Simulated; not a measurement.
SnS:

```xyz
2
Lattice="0.0000 2.9000 2.9000 2.9000 0.0000 2.9000 2.9000 2.9000 0.0000" Properties=species:S:1:pos:R:3 pbc="T T T"
Sn    2.9000    2.9000    2.9000
S     0.0000    0.0000    0.0000
```

Measurements of this composition are mostly on another form, of space group No. 62.

Base run:

| Property | Result |
| --- | --- |
| Program | unnamed code |
| Functional | PBE |
| Potentials or basis | all-electron LAPW, scalar-relativistic |
| Cutoff | 181 eV (chosen from the basis error) |
| Basis error allowed | 0.001 eV/atom |
| k mesh | 8 × 8 × 8 |
| Occupations | gaussian, width 0.02 eV |
| Spin | no spin polarisation |

Its results: band gap on the k mesh 0.63 eV, direct; pressure 1.3 GPa.

The run is repeated on the same cell with these changes: functional from PBE to LDA; occupations from gaussian, width 0.02 eV to fermi-dirac, width 0.02 eV. What comes out?

Band gap on the k mesh 0.66 eV, indirect (least direct gap 0.68 eV); pressure -3.4 GPa.

Caveats: spin-orbit coupling is left out, which moves the levels of the heavy elements.

A k mesh can miss the band edges.

Wall-clock times with 2 atoms in the input: LDA single point, 4.1 s; PBE single point, 4.3 s. They ran on one thread of Arm Neoverse V2. This isn't a like-for-like benchmark. The hosts were shared with other jobs. The program was a development build.
